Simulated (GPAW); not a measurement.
# Ga2AsP (R3m) in GPAW: notebook

Aim: see how the results for Ga2AsP move with the level of theory and the settings. Levels: r2SCAN, TB-mBJ. Tasks: band structure, single point.

All numbers are computed with GPAW 26.7.0; they aren't measurements. Logs are shortened: lines on timing, memory, paths and dates and some standing lists are left out, and cuts for length are marked. The log counts tension as positive stress, the text compression.

## (1) The structure

Symmetry: R3m, No. 160, trigonal system. Conventional cell: a = 3.930 Å, b = 3.930 Å, c = 19.252 Å, α = 90.00°, β = 90.00°, γ = 120.00°. As (site symmetry 3m) has 4 Ga at 2.42 to 2.45 Å as nearest neighbours. Ga (site symmetry 3m) is surrounded by 1 P at 2.36 Å and 3 As at 2.42 Å. Ga (site symmetry 3m) is surrounded by 3 P at 2.39 Å and 1 As at 2.45 Å. Around P (site symmetry 3m) lie 4 Ga at 2.36 to 2.39 Å.

The cell comes from a database or a generator and needn't be the stable form of this composition.

## (2) Band structure, r2SCAN

run.py reads:

```python
from ase import Atoms
from ase.dft.bandgap import bandgap
from ase.io import write
from ase.units import GPa
from gpaw import GPAW, PW

atoms = Atoms(['As', 'Ga', 'Ga', 'P'],
              cell=[[1.965109438, 1.134556463, 6.4172648725],
                    [-1.965109438, 1.134556463, 6.4172648725],
                    [0.0, -2.269112926, 6.4172648725]],
              scaled_positions=[[0.87506653, 0.87506653, 0.87506653],
                                [0.49750896, 0.49750896, 0.49750896],
                                [0.0024443, 0.0024443, 0.0024443],
                                [0.37498022, 0.37498022, 0.37498022]],
              pbc=True)

calc = GPAW(mode=PW(600),
            xc='MGGA_X_R2SCAN+MGGA_C_R2SCAN',
            kpts={'size': (5, 5, 5), 'gamma': True},
            occupations={'name': 'fermi-dirac', 'width': 0.05},
            nbands=18,
            convergence={'density': 1e-05, 'energy': 1e-05},
            maxiter=150,
            txt='gpaw.txt')
atoms.calc = calc
energy = atoms.get_potential_energy()
forces = atoms.get_forces()
stress = atoms.get_stress()
calc.write('gs.gpw')
write('result.traj', atoms)
print(f'Energy: {energy:.6f} eV')
print('Forces (eV/A):')
print(forces.round(4))
print('Stress (GPa):', (stress / GPa).round(3))
print('Fermi level:', round(calc.get_fermi_level(), 4), 'eV')
print(f'Gap: {bandgap(calc)[0]:.4f} eV, direct: {bandgap(calc, direct=True)[0]:.4f} eV')

path = atoms.cell.bandpath('GLB1,BZGX,QFP1Z,LP', npoints=60, eps=1e-4)
bs_calc = calc.fixed_density(kpts=path, symmetry='off', nbands=33,
                             convergence={'bands': 'CBM+6.0', 'eigenstates': 1e-6}, txt='bands.txt')
bs = bs_calc.band_structure()
bs.write('bs.json')
print(f'Gap on the path: {bandgap(bs_calc)[0]:.4f} eV')
```

Potentials or basis: GPAW PAW data sets (gpaw-data 1.2.1), pw.

Started as:

```console
$ OMP_NUM_THREADS=1 python run.py
```

gpaw.txt:

```text
__  _  _
 | _ |_)|_||  |
 |__||  | ||/\| - 26.7.0

Input parameters:
  mode=PW(ecut=600.0),
  convergence={'density': 1e-05, 'energy': 1e-05},
  kpts=MonkhorstPack(size=(5, 5, 5), gamma=True),
  maxiter=150,
  nbands=18,
  occupations=Occupations(name='fermi-dirac', width=0.05),
  xc=XC(name='MGGA_X_R2SCAN+MGGA_C_R2SCAN')

Diagonalizing LCAO Hamiltonian
Converting LCAO to pw mode

       As

       Ga

       P

       Ga

Atoms  # Å, Bohr magnetons
|   | symbol |         x |         y |         z |    initial magnetic moments |
|---|--------|-----------|-----------|-----------|-----------------------------|
| 0 |     As | -0.000000 |  0.000000 | 16.846601 | ( 0.0000,  0.0000,  0.0000) |
| 1 |     Ga | -0.000000 |  0.000000 |  9.577940 | ( 0.0000,  0.0000,  0.0000) |
| 2 |     Ga | -0.000000 |  0.000000 |  0.047057 | ( 0.0000,  0.0000,  0.0000) |
| 3 |      P |  0.000000 | -0.000000 |  7.219042 | ( 0.0000,  0.0000,  0.0000) |

Unit cell  # Å
| periodic |         x |         y |        z |  lengths |    angles |
|----------|-----------|-----------|----------|----------|-----------|
|      yes |  1.965109 |  1.134556 | 6.417265 | 6.806626 | 33.560926 |
|      yes | -1.965109 |  1.134556 | 6.417265 | 6.806626 | 33.560926 |
|      yes |  0.000000 | -2.269113 | 6.417265 | 6.806626 | 33.560926 |

Number of symmetries: 6
Symmetry operations  # r_c * U_cc + t_c -> r_c
|   | kind |            matrix            |
|---|------|------------------------------|
| 0 |  E   |  1, 0, 0,  0, 1, 0,  0, 0, 1 |
| 1 |  σ   |  1, 0, 0,  0, 0, 1,  0, 1, 0 |
| 2 |  σ   |  0, 1, 0,  1, 0, 0,  0, 0, 1 |
| 3 |  C3  |  0, 1, 0,  0, 0, 1,  1, 0, 0 |
| 4 |  C3  |  0, 0, 1,  1, 0, 0,  0, 1, 0 |
| 5 |  σ   |  0, 0, 1,  0, 1, 0,  1, 0, 0 |

BZ-sampling:
  Number of BZ points: 125
  Number of IBZ points: 19

  Monkhorst-Pack size: [5, 5, 5]
  Monkhorst-Pack shift: [0, 0, 0]

K-points  # in reciprocal-cell coordinates
|     |                                coordinates |     weight |
|-----|--------------------------------------------|------------|
|   0 | (  0.00000000,   0.00000000,   0.00000000) | 0.00800000 |
|   1 | (  0.20000000,   0.00000000,  -0.20000000) | 0.04800000 |
|   2 | (  0.20000000,   0.00000000,   0.00000000) | 0.04800000 |
|   3 | (  0.20000000,   0.20000000,  -0.20000000) | 0.04800000 |
|   4 | (  0.20000000,   0.20000000,   0.00000000) | 0.04800000 |
|   5 | (  0.20000000,   0.20000000,   0.20000000) | 0.01600000 |
|   6 | (  0.40000000,  -0.20000000,  -0.20000000) | 0.04800000 |
|   7 | (  0.40000000,   0.00000000,  -0.40000000) | 0.04800000 |
|   8 | (  0.40000000,   0.00000000,  -0.20000000) | 0.09600000 |
|   9 | (  0.40000000,   0.00000000,   0.00000000) | 0.04800000 |
| ... |                                            |            |
|  18 | (  0.40000000,   0.40000000,   0.40000000) | 0.01600000 |

Plane wave coefficients: 2917
Cutoff: 600.0 eV

Spin-components: 1 (collinear spins)
Bands:           18
Projectors:      20
Spin-degeneracy: 2
Datatype:        complex128

Parallelization:
  kpt:    1
  domain: 1
  band:   1

Density:
  Valence electrons: 16.0
  Components: 1
  Grid points: [40 40 40]
  Charge: 0.0  # |e|

Potential:
  Grid points: [40 40 40]

species:
  As:
    name:    Arsenic
    Z:       33.0
    valence: 5
    core:    28
    charge:  0.0  # [|e|]
    compensation charges:
      type: gauss
      rc: 0.33  # [Å]
      lmax: 2
    cutoffs:
      filter: 1.87  # [Å]
      core: 2.96  # [Å]
    projectors
    | kind |    occ | energy [eV] | rcut [Å] |
    |------|--------|-------------|----------|
    |   4s |  2.000 |     -14.487 |    1.058 |
    |   4p |  3.000 |      -5.196 |    1.058 |
    |    s |        |      12.725 |    1.058 |
    |    p |        |      22.016 |    1.058 |
    |    d |        |       0.000 |    1.058 |

    Using partial waves for As as LCAO basis

  Ga:
    name:    Gallium
    Z:       31.0
    valence: 3
    core:    28
    charge:  0.0  # [|e|]
    compensation charges:
      type: gauss
      rc: 0.37  # [Å]
      lmax: 2
    cutoffs:
      filter: 2.06  # [Å]
      core: 4.17  # [Å]
    projectors
    | kind |    occ | energy [eV] | rcut [Å] |
    |------|--------|-------------|----------|
    |   4s |  2.000 |      -8.945 |    1.164 |
    |   4p |  1.000 |      -2.580 |    1.164 |
    |    s |        |      18.266 |    1.164 |
    |    p |        |      24.631 |    1.164 |
    |    d |        |       0.000 |    1.164 |

    Using partial waves for Ga as LCAO basis

  P:
    name:    Phosphorus
    Z:       15.0
    valence: 5
    core:    10
    charge:  0.0  # [|e|]
    compensation charges:
      type: gauss
      rc: 0.30  # [Å]
      lmax: 2
    cutoffs:
      filter: 1.69  # [Å]
      core: 1.81  # [Å]
    projectors
    | kind |    occ | energy [eV] | rcut [Å] |
    |------|--------|-------------|----------|
    |   3s |  2.000 |     -13.968 |    0.953 |
    |   3p |  3.000 |      -5.506 |    0.953 |
    |    s |        |      13.244 |    0.953 |
    |    p |        |      21.705 |    0.953 |
    |    d |        |       0.000 |    0.953 |

    Using partial waves for P as LCAO basis

Reference energy: -176575.230317  # eV

eigensolver:
  PPCG
  Converge bands: occupied
  niter=2

density mixing:
  MSR1-Mixer
  Pratt-step length: 0.05
  Maximum mixing coefficient: 0.75
  Old densities: 10
  SVD Regularization: 0.005
  Good broyden scale: 1.0
  Trust region scale: 1.0
  Backstep threshold: 4.0
  History deletion threshold: 6.0
  Fourier metric: weight=20.0, sigma=0.015

occupation numbers:
  Fermi-Dirac:
    width: 0.0500  # eV

poisson solver:
  ecut: 4800.0  # eV

xc functional:
  name: MGGA_X_R2SCAN+MGGA_C_R2SCAN with 2 nearest neighbor stencil

convergence criteria:
- Maximum integral of absolute [dens]ity change: 1e-05 electrons / valence electron
- Maximum [total energy] change in last 3 cyles: 1e-05 eV / valence electron
- Maximum integral of absolute [eigenst]ate change: 4e-08 eV^2 / valence electron
maximum number of iterations: 150

SCF iterations
|iter     | |      energy | eigst |  dens |
|---------|-|-------------|-------|-------|
|iter:   1| |  -45.936722 | -0.40 |       |
|iter:   2| |  -44.170572 | -1.59 | -0.88 |
|iter:   3| |  -44.393345 | -1.35 | -0.89 |
|iter:   4| |  -44.226556 | -1.71 | -1.15 |
|iter:   5| |  -44.208411 | -2.94 | -1.68 |
|iter:   6| |  -44.208941 | -3.91 | -2.12 |
|iter:   7| |  -44.208923 | -4.95 | -2.57 |
|iter:   8| |  -44.208979c| -5.51 | -2.95 |
|iter:   9| |  -44.208980c| -7.24 | -3.92 |
|iter:  10| |  -44.208980c| -8.37c| -4.50 |
|iter:  11| |  -44.208980c| -8.65c| -5.16c|

Converged in 11 steps
Energy contributions relative to reference atoms: (reference = -176575.230317)

Energy contributions:
  Kinetic:          42.829415
  Coulomb:         -36.787382
  Zero:             -0.127053
  External:          0.000000
  Xc:              -50.123961
  Entropy:          -0.000000
  Spinorbit:         0.000000
  ----------------------------
  Free energy:     -44.208980
  Extrapolated:    -44.208980

dipole moment: (0.000000, 0.000000, -18.528763)  # |e|*Ang

Fermi level: 5.527
Eigenvalues  # (at kpt = [0.000, 0.000, 0.000])
| band index |      eig [eV] | occ [0-2] |
|------------|---------------|-----------|
|          0 |        -8.388 |     2.000 |
|          1 |        -6.525 |     2.000 |
|          2 |        -2.111 |     2.000 |
|          3 |         3.423 |     2.000 |
|          4 |         3.423 |     2.000 |
|          5 |         4.659 |     2.000 |
|          6 |         4.767 |     2.000 |
|          7 |         4.767 |     2.000 |
|          8 |         6.260 |     0.000 |
|          9 |         6.506 |     0.000 |
|         10 |         8.771 |     0.000 |
|         11 |         8.771 |     0.000 |
|         12 |         8.872 |     0.000 |
|         13 |         9.772 |     0.000 |
|         14 |         9.772 |     0.000 |
|         15 |        13.246 |     0.000 |
|        ... |               |           |
|         17 |        14.963 |     0.000 |

Gap: 1.494 eV
Transition (v -> c):
  (s=0, k=0, n=7, [0.00, 0.00, 0.00]) -> (s=0, k=0, n=8, [0.00, 0.00, 0.00])
No difference between direct/indirect transitions

Forces  # eV/Ang
|        x |        y |        z |
|----------|----------|----------|
| -0.00000 |  0.00000 |  0.03304 |  # As   0
|  0.00000 |  0.00000 |  0.07299 |  # Ga   1
|  0.00000 | -0.00000 | -0.06391 |  # Ga   2
| -0.00000 |  0.00000 | -0.04210 |  # P    3

Stress tensor  # eV/Ang^3
|         x |         y |         z |
|-----------|-----------|-----------|
| -0.006396 |  0.000000 |  0.000000 |
|  0.000000 | -0.006396 |  0.000000 |
|  0.000000 |  0.000000 | -0.004822 |

# Writing to gs.gpw (mode='')
```

Wall time 8.6 min (1 thread of Arm Neoverse V1, shared host); peak memory 0.52 GiB.

Results:

| Item | Value |
| --- | --- |
| Free energy | -44.2090 eV |
| Pressure | 0.9 GPa |
| Largest force | 0.073 eV/Å |
| Band gap on the k mesh | 1.49 eV, direct |
| Band gap along the path | 1.49 eV, direct |

Forces on the atoms (eV/Å):
```
As   0.000  0.000  0.033
Ga   0.000  0.000  0.073
Ga   0.000  0.000 -0.064
P    0.000  0.000 -0.042
```

Levels at the corners of the path, in eV from the valence-band top:
```csv
point,band 6,band 7,band 8,band 9,band 10,band 11
Γ,-0.11,0.00,0.00,1.49,1.74,4.00
L,-3.33,-2.43,-1.95,2.34,2.84,5.13
B1,-3.82,-2.39,-2.18,2.79,2.98,5.57
B,-3.82,-2.39,-2.18,2.79,2.98,5.57
Z,-1.10,-0.46,-0.46,1.87,2.39,4.70
Γ,-0.11,0.00,0.00,1.49,1.74,4.00
X,-3.73,-2.51,-2.15,2.54,3.95,4.69
Q,-3.73,-2.51,-2.15,2.54,3.95,4.69
F,-2.86,-1.25,-1.22,1.58,1.76,2.02
P1,-2.80,-1.97,-1.36,1.81,2.23,2.47
Z,-1.10,-0.46,-0.46,1.87,2.39,4.70
L,-3.33,-2.43,-1.95,2.34,2.84,5.13
P,-2.80,-1.97,-1.36,1.81,2.23,2.47
```

Caveat: the PAW data sets were made with another functional, which shifts forces and pressure a little; the program warned that so skewed a cell can give wrong results.

## (3) Single point, TB-mBJ

run.py reads:

```python
from ase import Atoms
from ase.dft.bandgap import bandgap
from ase.io import write
from gpaw import GPAW, PW

atoms = Atoms(['As', 'Ga', 'Ga', 'P'],
              cell=[[1.965109438, 1.134556463, 6.4172648725],
                    [-1.965109438, 1.134556463, 6.4172648725],
                    [0.0, -2.269112926, 6.4172648725]],
              scaled_positions=[[0.87506653, 0.87506653, 0.87506653],
                                [0.49750896, 0.49750896, 0.49750896],
                                [0.0024443, 0.0024443, 0.0024443],
                                [0.37498022, 0.37498022, 0.37498022]],
              pbc=True)

calc = GPAW(mode=PW(600),
            xc='TB09',
            kpts={'size': (6, 6, 6), 'gamma': True},
            occupations={'name': 'fermi-dirac', 'width': 0.05},
            nbands=18,
            convergence={'density': 1e-05, 'energy': 1e-05},
            eigensolver='cg',
            maxiter=150,
            txt='gpaw.txt')
atoms.calc = calc
energy = atoms.get_potential_energy()
calc.write('gs.gpw')
write('result.traj', atoms)
print('Fermi level:', round(calc.get_fermi_level(), 4), 'eV')
print(f'Gap: {bandgap(calc)[0]:.4f} eV, direct: {bandgap(calc, direct=True)[0]:.4f} eV')
```

Potentials or basis: GPAW PAW data sets for LDA (gpaw-data 1.2.1), pw.

Started as:

```console
$ OMP_NUM_THREADS=1 python run.py
```

It took 3.4 min on 1 thread of Arm Neoverse V1, shared host; peak memory 0.4 GiB.

Results (log left out):

| Quantity | Value |
| --- | --- |
| Band gap on the k mesh | 1.99 eV, direct |

Levels at points of the mesh, in eV from the valence-band top:
```
           k point  band 5  band 6  band 7  band 8  band 9  band 10  band 11  band 12
(0.00, 0.00, 0.00)   -1.28   -0.14    0.00    0.00    1.99     2.26     4.20     4.20
(0.50, 0.00, 0.00)   -3.18   -2.98   -2.27   -1.72    2.68     3.11     5.29     5.38
(0.50, 0.50, 0.00)   -2.66   -2.62   -1.15   -1.10    2.00     2.14     2.34     5.03
(0.50, 0.50, 0.50)   -1.10   -1.10   -0.36   -0.36    2.33     2.79     4.84     4.84
```

Caveat: a model potential gives levels but no total energy; the PAW data sets were made with another functional, which shifts forces and pressure a little. A k mesh can miss the band edges.
